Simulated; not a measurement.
## SiNi: a faulty run and its cure

Intended: SiNi, PBE, plane waves and PAW. The input:

```yaml
crystal:
  lattice:
    - [3.02662, 0.0, 0.0]
    - [0.0, 3.2735, 0.0]
    - [0.0, 0.0, 4.69776]
  atoms:
    - { symbol: Si, position: [0.5, 0.5, 0.8423] }
    - { symbol: Si, position: [0.0, 0.0, 0.1577] }
    - { symbol: Ni, position: [0.5, 0.5, 0.34422] }
    - { symbol: Ni, position: [0.0, 0.0, 0.65578] }
basis:
  ecutwfc: 420
kpoints:
  mp_grid: { grid: [14, 12, 10] }
hamiltonian:
  xc: pbe
scf:
  occupations: { method: gaussian, width: 0.1 }
  max_iter: 12
  convergence: { dr2_threshold: "1e-19 eV" }
output:
  forces: true
  stress: true
  eigenvalues: true
```

Command:

```bash
dft run input.yaml --threads 1 --pin off --max-ram 2560MiB --backend cpu --events-out ev --progress --plain --runs-dir out
```

From the log (HF is the Harris–Foulkes energy, dr2 the density residual in eV):

```text
Pseudopotential: Si, paw, valence charge 4, recommended cutoff 420 eV (normal)
Pseudopotential: Ni, paw, valence charge 18, recommended cutoff 420 eV (normal)
Crystal: 4 atoms, lattice volume = 46.544 Å³
Basis set: ecut = 420 eV, 915 PW (Γ), exchange–correlation on 48×48×64 points (8 copies of the dense FFT grid, shifted against one another)
Bands: 27, of which v1, the nominal top of the filled ones, is band 22 counted from 1 (21 counted from 0)
Symmetry: 8 space group operations
Space group: Pmmn (ITA 59), of the structure as read, at distance tolerance 3.6e-5 Å
k-points: 336 of 1680
Initial density: superposition of atomic densities, corrected by the library's trained network
SCF iter   1: HF=-12952.876466 eV  Δρ=4.84e-3  dr2=4.25e-3
SCF iter   2: HF=-12952.875536 eV  Δρ=2.38e-3  dr2=1.37e-3
SCF iter   3: HF=-12952.875227 eV  Δρ=7.23e-4  dr2=1.98e-4
SCF iter   4: HF=-12952.875195 eV  Δρ=1.78e-4  dr2=1.93e-5
   ...
SCF iter  10: HF=-12952.875185 eV  Δρ=4.88e-8  dr2=1.05e-12
SCF iter  11: HF=-12952.875185 eV  Δρ=1.20e-8  dr2=3.82e-14
SCF iter  12: HF=-12952.875185 eV  Δρ=3.62e-9  dr2=4.07e-15
Error: did not converge after 12 iterations: dr2 = 4.07e-15 (threshold 1.00e-19), under the density mixer `msr1`, which `scf.mixing.algorithm: auto` chose by the deck's other keys (type `scf.mixing.algorithm: msr1` to keep it); raise `scf.max_iter`, which need not help a stalled SCF …
```

Problem. Which fault does the input hold?
A. An SCF threshold too tight for the iterations allowed
B. A cutoff meant in rydberg typed as eV
C. Plain mixing at a large step in a long cell
D. Two atoms' positions swapped
E. Starting moments without spin polarisation

Solution. A. The residual can't fall so far within the iterations allowed. The cure is the default threshold.

The change to the input:

```diff
 scf:
-  max_iter: 12
-  convergence: { dr2_threshold: "1e-19 eV" }
```

The mended run converges, with a pressure of 1.12 GPa, a largest force of 0.125 eV/Å, no gap.

The mended run took 23 s on 1 thread of Arm Neoverse V2, on a shared host, peak memory 0.54 GiB.

This form isn't the usual stable structure of the compound.